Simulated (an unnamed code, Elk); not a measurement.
# Band structure of TiNi

```yaml
crystal:
  lattice:
    - [2.98807, 0.00000, 0.00000]
    - [0.00000, 2.98807, 0.00000]
    - [0.00000, 0.00000, 2.98807]
  atoms:
    - { symbol: Ti, position: [0.50000, 0.50000, 0.50000] }
    - { symbol: Ni, position: [0.00000, 0.00000, 0.00000] }
```

Atoms are numbered in the order listed.

Structure from Materials Project entry mp-571 (possibly hypothetical), not relaxed further.

Spin polarisation is left out, and whether a magnetic state lies lower isn't shown here.

Method: DFT, PBE, all-electron APW+lo, Dirac cores, scalar-relativistic bands with second-variational spin-orbit coupling in Elk 11.2.3 with local patches.

Sampling and basis: a Γ-centred 10×10×10 k mesh, Fermi–Dirac smearing of 0.0816 eV, R·Kmax = 8 on the mean sphere radius, lmax = 10, no spin polarisation; the unnamed code's LAPW agrees with Elk's plain run of this crystal in finding no gap (where the two part, Elk's levels and gaps are left out); second-variational spin–orbit splittings of p shells run somewhat low.

Points in fractions of the reciprocal vectors of this cell: Γ (0, 0, 0), X (0, 0.5, 0), M (0.5, 0.5, 0), R (0.5, 0.5, 0.5). The path joins them by straight lines in the order Γ–X–M–Γ–R–X–R–M; legs that retrace an earlier one aren't tabulated. Energies are in eV from the Fermi level.

Q: Is there a gap?

A: none: bands cross the Fermi level, a metal.

Q: List the levels between -5 and 5 eV at the symmetry points.

A: 
Γ: -3.92 (×4), -2.04 (×4), -1.91 (×2), 0.45 (×4), 2.59 (×4), 2.64 (×2)
X: -4.35 (×2), -3.86 (×2), -2.77 (×2), -2.15 (×2), -2.06 (×2), -1.66 (×2), -0.74 (×2), -0.60 (×2), 0.62 (×2), 0.65 (×2), 2.25 (×2), 3.83 (×2)
M: -4.54 (×2), -3.93 (×2), -2.80 (×2), -2.73 (×2), -1.28 (×2), -0.74 (×2), 0.43 (×2), 0.45 (×2), 0.92 (×2), 2.30 (×2), 2.31 (×2), 3.07 (×2)
R: -2.87 (×4), -2.78 (×2), -2.21 (×2), -2.16 (×4), -1.25 (×4), 3.14 (×4)

Wall-clock times with 2 atoms in the input: unnamed code, 31 s, on one thread (processor not recorded). Time covers all that its run computed. The unnamed code was a development build.
